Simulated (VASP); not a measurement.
SrFe2As2:

```
Sr Fe As
1.0
     0.00000    2.78915    6.14825
     2.75875    0.00000    6.14825
     2.75875    2.78915    0.00000
Sr Fe As
1 2 2
Cartesian
  0.0000 0.0000 0.0000
  4.1381 4.1837 9.2224
  1.3794 1.3946 3.0741
  2.7588 2.7891 4.4415
  2.7588 2.7891 7.8550
```

Base run:

```yaml
Program: VASP 6.6.1
Functional: PBEsol
Potentials_or_basis: VASP PAW PBE potentials, release 64 (Sr_sv, Fe, As)
Cutoff: 700 eV
k_mesh: 6 × 6 × 6
Occupations: fermi-dirac, width 0.02 eV
Spin: collinear spin, ferromagnetic start
Starting_moments: "[0.0, 2.5, 2.5, 0.0, 0.0] μB"
```

Its results: band gap on the k mesh none (metal or under the smearing width); pressure -8.6 GPa; net moment 1.31 μB per cell; site moments Sr +0.00; Fe +0.69; As -0.04 μB; largest force 1.343 eV/Å.

After a change of settings the same cell gave: band gap on the k mesh none (metal or under the smearing width); pressure 3.4 GPa; net moment 5.61 μB per cell; site moments Sr +0.03; Fe +2.77; As -0.03 μB; largest force 0.928 eV/Å. Which change was it?
A. cutoff from 700 eV to 520 eV; k mesh from 6 × 6 × 6 to 9 × 9 × 9
B. functional from PBEsol to r2SCAN; cutoff from 700 eV to 520 eV
C. cutoff from 700 eV to 500 eV
D. potentials or basis from VASP PAW PBE potentials, release 64 (Sr_sv, Fe, As) to VASP PAW PBE potentials, release 64 (Sr_sv, Fe_sv, As_d); cutoff from 700 eV to 600 eV; valence electrons from 36 to 72

B.

Caveats: the PAW data sets were made with another functional, which shifts forces and pressure a little; only a ferromagnetic start was run, and an antiferromagnetic order may lie lower in energy.

Cost: 5 timed runs behind this (inputs of 5 atoms) took 2.9 to 12 min of wall time each (median 7.1 min), on one MPI rank of Intel Xeon 6975P-C (Granite Rapids). Launch command: `mpirun -np 1 vasp_std > vasp.out`. The hosts were shared, so the times are rough.
